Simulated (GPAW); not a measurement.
# ZrO2 (Fm-3m) in GPAW: settings compared, part 2 of 3

GPAW 26.7.0. The steps go on from the part before.

## (3) Phonons, PBEsol+D3(BJ)

Contents of run.py:

```python
import json
import numpy as np
from ase import Atoms
from ase.calculators.mixing import SumCalculator
from ase.constraints import FixSymmetry
from ase.io import read, write
from ase.optimize import BFGS
from dftd3.ase import DFTD3
from phonopy import Phonopy
from phonopy.structure.atoms import PhonopyAtoms
from gpaw import GPAW, PW, setup_paths

setup_paths.insert(0, '.')

atoms = read('POSCAR')

calc = GPAW(mode=PW(680),
            xc='PBEsol',
            kpts={'size': (9, 9, 9), 'gamma': True},
            occupations={'name': 'fermi-dirac', 'width': 0.05},
            nbands=24,
            convergence={'density': 1e-06, 'eigenstates': 1e-09},
            maxiter=150,
            txt='gpaw.txt')
atoms.calc = SumCalculator([calc, DFTD3(method='pbesol', damping='d3bj')])
atoms.set_constraint(FixSymmetry(atoms))
BFGS(atoms, trajectory='relax.traj', logfile='-').run(fmax=0.005, steps=40)
atoms.set_constraint()
energy = atoms.get_potential_energy()
forces = atoms.get_forces()
stress = atoms.get_stress()
calc.write('gs.gpw')
write('result.traj', atoms)
print('Cell:', atoms.cell.cellpar().round(4))
print(atoms.get_scaled_positions().round(5))

def force_constants(scale):
    unit = PhonopyAtoms(symbols=atoms.get_chemical_symbols(), cell=atoms.cell[:] * scale**(1 / 3),
                        scaled_positions=atoms.get_scaled_positions())
    ph = Phonopy(unit, supercell_matrix=np.diag([1, 1, 1]), primitive_matrix=np.eye(3), symprec=1e-4)
    ph.generate_displacements(distance=0.01)
    forces = []
    for i, sc in enumerate(ph.supercells_with_displacements):
        a = Atoms(sc.symbols, cell=sc.cell, scaled_positions=sc.scaled_positions, pbc=True)
        c = GPAW(mode=PW(680),
                 xc='PBEsol',
                 kpts={'size': (9, 9, 9), 'gamma': True},
                 occupations={'name': 'fermi-dirac', 'width': 0.05},
                 nbands=24,
                 convergence={'density': 1e-06, 'eigenstates': 1e-09},
                 maxiter=150,
                 txt=f'disp-{scale:.3f}-{i:02d}.txt')
        a.calc = SumCalculator([c, DFTD3(method='pbesol', damping='d3bj')])
        f = a.get_forces()
        forces.append(f - f.mean(axis=0))
        print(f'displacement {i}: drift', f.mean(axis=0).round(5), flush=True)
    ph.forces = forces
    ph.produce_force_constants()
    ph.symmetrize_force_constants()
    return ph

qpoints = [[0.0, 0.0, 0.0]]
results = {}
for scale in [1.0]:
    ph = force_constants(scale)
    ph.run_qpoints(qpoints)
    nu = ph.qpoints.frequencies * 33.35641  # THz to cm^-1
    results[f'{scale:.3f}'] = nu.tolist()
    for qp, f in zip(qpoints, nu):
        print(scale, np.round(qp, 4), f.round(2))
json.dump(results, open('phonons.json', 'w'))
```

Contents of POSCAR:

```
ZrO2
1.0
    0.0000000000      2.5450727058      2.5450727058
    2.5450727058      0.0000000000      2.5450727058
    2.5450727058      2.5450727058      0.0000000000
Zr O
1 2
Direct
    0.0000000000      0.0000000000      0.0000000000
    0.7500000000      0.7500000000      0.7500000000
    0.2500000000      0.2500000000      0.2500000000
```

Potentials or basis: PAW data sets generated in the run's folder for this functional, pw.

On the command line:

```sh
$ gpaw-setup -f PBEsol O Zr
$ OMP_NUM_THREADS=1 python run.py
```

gpaw.txt:

```text
__  _  _
 | _ |_)|_||  |
 |__||  | ||/\| - 26.7.0

Input parameters:
  mode=PW(ecut=680.0),
  convergence={'density': 1e-06, 'eigenstates': 1e-09},
  kpts=MonkhorstPack(size=(9, 9, 9), gamma=True),
  maxiter=150,
  nbands=24,
  occupations=Occupations(name='fermi-dirac', width=0.05),
  xc=XC(name='PBEsol')

Diagonalizing LCAO Hamiltonian
Converting LCAO to pw mode

                   O

           O

       Zr

Atoms  # Å, Bohr magnetons
|   | symbol |        x |        y |        z |    initial magnetic moments |
|---|--------|----------|----------|----------|-----------------------------|
| 0 |     Zr | 0.000000 | 0.000000 | 0.000000 | ( 0.0000,  0.0000,  0.0000) |
| 1 |      O | 3.817609 | 3.817609 | 3.817609 | ( 0.0000,  0.0000,  0.0000) |
| 2 |      O | 1.272536 | 1.272536 | 1.272536 | ( 0.0000,  0.0000,  0.0000) |

Unit cell  # Å
| periodic |        x |        y |        z |  lengths |    angles |
|----------|----------|----------|----------|----------|-----------|
|      yes | 0.000000 | 2.545073 | 2.545073 | 3.599276 | 60.000000 |
|      yes | 2.545073 | 0.000000 | 2.545073 | 3.599276 | 60.000000 |
|      yes | 2.545073 | 2.545073 | 0.000000 | 3.599276 | 60.000000 |

Number of symmetries: 48
Symmetry operations  # r_c * U_cc + t_c -> r_c
|    | kind |            matrix            |
|----|------|------------------------------|
|  0 |  σ   |  1, 0, 0,  1, 0,-1,  1,-1, 0 |
|  1 |  C2  |  1, 0, 0,  1,-1, 0,  1, 0,-1 |
|  2 |  E   |  1, 0, 0,  0, 1, 0,  0, 0, 1 |
|  3 |  σ   |  1, 0, 0,  0, 0, 1,  0, 1, 0 |
|  4 |  C4  |  1, 0,-1,  1, 0, 0,  1,-1, 0 |
|  5 |  S6  |  1, 0,-1,  1,-1, 0,  1, 0, 0 |
|  6 |  σ   |  1, 0,-1,  0, 1,-1,  0, 0,-1 |
|  7 |  C3  |  1, 0,-1,  0, 0,-1,  0, 1,-1 |
|  8 |  S6  |  1,-1, 0,  1, 0, 0,  1, 0,-1 |
|  9 |  C4  |  1,-1, 0,  1, 0,-1,  1, 0, 0 |
| 10 |  C3  |  1,-1, 0,  0,-1, 1,  0,-1, 0 |
| 11 |  σ   |  1,-1, 0,  0,-1, 0,  0,-1, 1 |
| 12 |  σ   |  0, 1, 0,  1, 0, 0,  0, 0, 1 |
| 13 |  C4  |  0, 1, 0,  0, 1,-1, -1, 1, 0 |
| 14 |  C3  |  0, 1, 0,  0, 0, 1,  1, 0, 0 |
| 15 |  S6  |  0, 1, 0, -1, 1, 0,  0, 1,-1 |
| 16 |  C2  |  0, 1,-1,  1, 0,-1,  0, 0,-1 |
| 17 |  σ   |  0, 1,-1,  0, 1, 0, -1, 1, 0 |
| 18 |  S4  |  0, 1,-1,  0, 0,-1,  1, 0,-1 |
| 19 |  C4  |  0, 1,-1, -1, 1, 0,  0, 1, 0 |
| 20 |  C3  |  0, 0, 1,  1, 0, 0,  0, 1, 0 |
| 21 |  σ   |  0, 0, 1,  0, 1, 0,  1, 0, 0 |
| 22 |  S6  |  0, 0, 1,  0,-1, 1, -1, 0, 1 |
| 23 |  C4  |  0, 0, 1, -1, 0, 1,  0,-1, 1 |
| 24 |  S4  |  0, 0,-1,  1, 0,-1,  0, 1,-1 |
| 25 |  C3  |  0, 0,-1,  0, 1,-1,  1, 0,-1 |
| 26 |  C2  |  0, 0,-1,  0,-1, 0, -1, 0, 0 |
| 27 |  S6  |  0, 0,-1, -1, 0, 0,  0,-1, 0 |
| 28 |  S4  |  0,-1, 1,  1,-1, 0,  0,-1, 0 |
| 29 |  C4  |  0,-1, 1,  0, 0, 1, -1, 0, 1 |
| 30 |  C2  |  0,-1, 1,  0,-1, 0,  1,-1, 0 |
| 31 |  σ   |  0,-1, 1, -1, 0, 1,  0, 0, 1 |
| 32 |  C3  |  0,-1, 0,  1,-1, 0,  0,-1, 1 |
| 33 |  S6  |  0,-1, 0,  0, 0,-1, -1, 0, 0 |
| 34 |  S4  |  0,-1, 0,  0,-1, 1,  1,-1, 0 |
| 35 |  C2  |  0,-1, 0, -1, 0, 0,  0, 0,-1 |
| 36 |  C2  | -1, 1, 0,  0, 1, 0,  0, 1,-1 |
| 37 |  S6  | -1, 1, 0,  0, 1,-1,  0, 1, 0 |
| 38 |  S4  | -1, 1, 0, -1, 0, 1, -1, 0, 0 |
| 39 |  C3  | -1, 1, 0, -1, 0, 0, -1, 0, 1 |
| 40 |  S6  | -1, 0, 1,  0, 0, 1,  0,-1, 1 |
| 41 |  C2  | -1, 0, 1,  0,-1, 1,  0, 0, 1 |
| 42 |  C3  | -1, 0, 1, -1, 1, 0, -1, 0, 0 |
| 43 |  S4  | -1, 0, 1, -1, 0, 0, -1, 1, 0 |
| 44 |  C2  | -1, 0, 0,  0, 0,-1,  0,-1, 0 |
| 45 |  i   | -1, 0, 0,  0,-1, 0,  0, 0,-1 |
| 46 |  σ   | -1, 0, 0, -1, 1, 0, -1, 0, 1 |
| 47 |  C2  | -1, 0, 0, -1, 0, 1, -1, 1, 0 |

BZ-sampling:
  Number of BZ points: 729
  Number of IBZ points: 35

  Monkhorst-Pack size: [9, 9, 9]
  Monkhorst-Pack shift: [0, 0, 0]

K-points  # in reciprocal-cell coordinates
|     |                                coordinates |     weight |
|-----|--------------------------------------------|------------|
|   0 | (  0.00000000,   0.00000000,   0.00000000) | 0.00137174 |
|   1 | (  0.11111111,   0.11111111,   0.00000000) | 0.00823045 |
|   2 | (  0.11111111,   0.11111111,   0.11111111) | 0.01097394 |
|   3 | (  0.22222222,   0.11111111,   0.11111111) | 0.01646091 |
|   4 | (  0.22222222,   0.22222222,   0.00000000) | 0.00823045 |
|   5 | (  0.22222222,   0.22222222,   0.11111111) | 0.03292181 |
|   6 | (  0.22222222,   0.22222222,   0.22222222) | 0.01097394 |
|   7 | (  0.33333333,   0.22222222,   0.11111111) | 0.03292181 |
|   8 | (  0.33333333,   0.22222222,   0.22222222) | 0.03292181 |
|   9 | (  0.33333333,   0.33333333,  -0.33333333) | 0.01646091 |
| ... |                                            |            |
|  34 | (  0.44444444,   0.44444444,   0.44444444) | 0.01097394 |

Plane wave coefficients: 1363
Cutoff: 680.0 eV

Spin-components: 1 (collinear spins)
Bands:           24
Projectors:      16
Spin-degeneracy: 2
Datatype:        complex128

Parallelization:
  kpt:    1
  domain: 1
  band:   1

Density:
  Valence electrons: 24.0
  Components: 1
  Grid points: [24 24 24]
  Charge: 0.0  # |e|

Potential:
  Grid points: [24 24 24]

species:
  Zr:
    name:    Zirconium
    Z:       40.0
    valence: 12
    core:    28
    charge:  0.0  # [|e|]
    compensation charges:
      type: gauss
      rc: 0.40  # [Å]
      lmax: 2
    cutoffs:
      filter: 2.39  # [Å]
      core: 1.59  # [Å]
    projectors
    | kind |    occ | energy [eV] | rcut [Å] |
    |------|--------|-------------|----------|
    |   4s |  2.000 |     -54.429 |    1.323 |
    |   5s |  2.000 |      -4.463 |    1.323 |
    |   4p |  6.000 |     -32.434 |    1.334 |
    |   5p |  0.000 |      -1.454 |    1.334 |
    |   4d |  2.000 |      -3.613 |    1.244 |
    |    d |        |      23.598 |    1.244 |

    Using partial waves for Zr as LCAO basis

  O:
    name:    Oxygen
    Z:       8.0
    valence: 6
    core:    2
    charge:  0.0  # [|e|]
    compensation charges:
      type: gauss
      rc: 0.21  # [Å]
      lmax: 2
    cutoffs:
      filter: 1.17  # [Å]
      core: 0.83  # [Å]
    projectors
    | kind |    occ | energy [eV] | rcut [Å] |
    |------|--------|-------------|----------|
    |   2s |  2.000 |     -23.808 |    0.688 |
    |   2p |  4.000 |      -8.972 |    0.598 |
    |    s |        |       3.404 |    0.688 |
    |    p |        |      18.239 |    0.598 |
    |    d |        |       0.000 |    0.619 |

    Using partial waves for O as LCAO basis

Reference energy: -101905.784754  # eV

eigensolver:
  PPCG
  Converge bands: occupied
  niter=2

density mixing:
  MSR1-Mixer
  Pratt-step length: 0.05
  Maximum mixing coefficient: 0.75
  Old densities: 10
  SVD Regularization: 0.005
  Good broyden scale: 1.0
  Trust region scale: 1.0
  Backstep threshold: 4.0
  History deletion threshold: 6.0
  Fourier metric: weight=20.0, sigma=0.015

occupation numbers:
  Fermi-Dirac:
    width: 0.0500  # eV

poisson solver:
  ecut: 5440.0  # eV

xc functional:
  name: PBEsol with 2 nearest neighbor stencil

convergence criteria:
- Maximum integral of absolute [dens]ity change: 1e-06 electrons / valence electron
- Maximum integral of absolute [eigenst]ate change: 1e-09 eV^2 / valence electron
- Maximum [total energy] change in last 3 cyles: 0.0005 eV / valence electron
maximum number of iterations: 150

SCF iterations
|iter     | |      energy | eigst |  dens |
|---------|-|-------------|-------|-------|
|iter:   1| |  -33.146447 | +0.05 |       |
|iter:   2| |  -32.054495 | -1.71 | -0.82 |
|iter:   3| |  -29.311024 | -0.88 | -0.88 |
|iter:   4| |  -29.288092 | -2.66 | -1.47 |
|iter:   5| |  -29.287705 | -3.17 | -1.72 |
|iter:   6| |  -29.287079c| -4.42 | -2.75 |
|iter:   7| |  -29.287092c| -6.00 | -3.36 |
|iter:   8| |  -29.287095c| -6.73 | -3.75 |
|iter:   9| |  -29.287095c| -8.23 | -4.69 |
|iter:  10| |  -29.287095c| -9.09c| -5.46 |
|iter:  11| |  -29.287095c|-10.07c| -6.49c|

Converged in 11 steps
Energy contributions relative to reference atoms: (reference = -101905.784754)

Energy contributions:
  Kinetic:          20.175808
  Coulomb:         -24.783569
  Zero:              0.577719
  External:          0.000000
  Xc:              -25.257053
  Entropy:          -0.000000
  Spinorbit:         0.000000
  ----------------------------
  Free energy:     -29.287095
  Extrapolated:    -29.287095

dipole moment: (-18.645605, -18.645605, -18.645605)  # |e|*Ang

Fermi level: 8.984
Eigenvalues  # (at kpt = [0.000, 0.000, 0.000])
| band index |      eig [eV] | occ [0-2] |
|------------|---------------|-----------|
|          0 |       -39.964 |     2.000 |
|        ... |               |           |
|          4 |       -10.107 |     2.000 |
|          5 |        -7.491 |     2.000 |
|          6 |         2.745 |     2.000 |
|          7 |         2.745 |     2.000 |
|          8 |         2.745 |     2.000 |
|          9 |         7.472 |     2.000 |
[... 8 lines left out ...]
|         18 |        22.165 |     0.000 |
|         19 |        22.165 |     0.000 |
|        ... |               |           |
|         23 |        31.648 |     0.000 |

Gap: 3.328 eV
Transition (v -> c):
  (s=0, k=29, n=11, [0.44, 0.44, -0.11]) -> (s=0, k=0, n=12, [0.00, 0.00, 0.00])
Direct/indirect transitions are different
Direct gap: 3.819 eV
Transition at: (s=0, k=0, n=11, [0.00, 0.00, 0.00])

Forces  # eV/Ang
|        x |       y |        z |
|----------|---------|----------|
|  0.00000 | 0.00000 |  0.00000 |  # Zr   0
| -0.00000 | 0.00000 | -0.00000 |  # O    1
|  0.00000 | 0.00000 |  0.00000 |  # O    2

Stress tensor  # eV/Ang^3
|         x |         y |        z |
|-----------|-----------|----------|
|  0.044655 | -0.000000 | 0.000000 |
| -0.000000 |  0.044655 | 0.000000 |
|  0.000000 |  0.000000 | 0.044655 |

# Writing to gs.gpw (mode='')
```

Run time: 3.5 min. Hardware: 1 thread of Intel Xeon Platinum 8375C at 2.90GHz (Ice Lake), shared host; peak memory 0.5 GiB.

Results:

* Free energy: -30.0282 eV
* Pressure after relaxing: -10.8 GPa
* Band gap on the k mesh: 3.33 eV, indirect (least direct gap 3.82 eV)
* Highest phonon frequency at Γ, LO-TO splitting left out: 552 cm⁻¹
* Dispersion energy per atom: -0.247 eV

Final structure:
```
Zr O
1.0
     0.00000    2.54507    2.54507
     2.54507    0.00000    2.54507
     2.54507    2.54507    0.00000
Zr O
1 2
Direct
  0.00000 0.00000 0.00000
  0.75000 0.75000 0.75000
  0.25000 0.25000 0.25000
```

Phonon frequencies in cm⁻¹ (negative: imaginary):
| q point | frequencies |
| --- | --- |
| (0.000, 0.000, 0.000) | 0 0 0 220 220 220 552 552 552 |

Caveat: the cell is more than 3 GPa from zero pressure, which shifts response properties; the cutoff is short for stress and forces, so pressures can be off by a GPa or more; the LO-TO splitting is left out; an odd mesh through Γ misses points on the zone boundary, where band edges often lie. A hybrid or GW would open this gap; PBEsol tends to underestimate it.

(Part 2 of 3 ends here.)
